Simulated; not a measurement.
A 2-atom cell of NaF (Fm-3m) from a materials database (r2SCAN geometry), in the program:

```
Na F
1.0
     0.00000    2.29724    2.29724
     2.29724    0.00000    2.29724
     2.29724    2.29724    0.00000
Na F
1 1
Direct
  0.00000 0.00000 0.00000
  0.50000 0.50000 0.50000
```

G0W0@PBE with 179 empty bands, a screening cutoff of 220 eV and a 6×6×6 mesh (PAW, contour deformation) gives 10.762 eV over the mesh points, from a PBE gap of 6.456 eV; it sums over 187 bands with 169 plane waves in the screening and a wave cutoff of 420 eV. G0W0 values are finite-basis, finite-mesh values. Spin-unpolarised throughout; all numbers are computed.

Problem. Estimate the gap with mesh 10×10×10, empty bands 39, screening cutoff 80 eV.

Solution. 10.504 eV (-0.258 eV), from a Kohn-Sham gap of 6.456 eV.

Problem. Estimate the gap with starting point r2SCAN.

Solution. 11.241 eV (+0.479 eV), from a Kohn-Sham gap of 7.281 eV.

Time and hardware: 3 timed runs behind this (inputs of 2 atoms) needed 6.2 s to 2.6 min of wall time each, on one NVIDIA H100 GPU, with 4 threads of AMD EPYC 7R13 (Zen 3). The hosts were shared with other jobs. The program was a development build.
